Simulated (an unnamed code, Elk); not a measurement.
Be: Kohn–Sham core eigenvalues

```xyz
4
Lattice="3.7468 0.0000 0.0000 0.0000 3.7468 0.0000 0.0000 0.0000 2.2813" Properties=species:S:1:pos:R:3 pbc="T T T"
Be    1.1143    1.1143    0.0000
Be    2.6325    2.6325    0.0000
Be    0.7591    2.9877    1.1406
Be    2.9877    0.7591    1.1406
```

Atom numbers follow the list: Be1, Be2, Be3, Be4.

Conventional cell: a = 3.747 Å, b = 3.747 Å, c = 2.281 Å, α = 90.00°, β = 90.00°, γ = 90.00°. Be (atom 1) is surrounded by 11 Be at 2.15 to 2.28 Å.

The cell is the one relaxed in the Materials Project (mp-1008501), not relaxed further here; entries there can be hypothetical.

Level of theory: DFT, PBE, all-electron APW+lo, Dirac cores, scalar-relativistic bands (Elk 11.2.3 with local patches).

Numerical set-up: a Γ-centred 9×9×14 k mesh, Fermi–Dirac smearing of 0.0816 eV, R·Kmax = 8 on the mean sphere radius, lmax = 10, no spin polarisation; the unnamed code's LAPW agrees with Elk's plain run of this crystal in finding no gap (where the two part, Elk's levels and gaps are left out).

Levels are Kohn–Sham eigenvalues in eV below the Fermi level. Cores are solved by the Dirac equation on point nuclei, without Breit or QED terms; the bands are scalar-relativistic. These are initial-state values: measured binding energies are usually larger (except deep s levels of the heaviest atoms), while splittings and shifts carry over better.

Be1 (sphere radius 1.80 bohr, 2.90 e inside): 1s 99.93

Shifts from these values (positive: deeper below the Fermi level) under changes of the run:

```csv
change,Be1 1s (eV)
volume scaled by 0.96,-0.10
volume scaled by 0.99,-0.02
volume scaled by 1.02,+0.05
volume scaled by 1.06,+0.14
volume scaled by 0.94,-0.14
volume scaled by 0.98,-0.05
volume scaled by 1.01,+0.02
volume scaled by 1.04,+0.09
```

Wall time of the runs with 4 atoms in the input: unnamed code, 5.8 s. They ran on one thread of various Arm Neoverse and Intel Xeon processors. The hosts were shared with other jobs. The unnamed code was a development build.
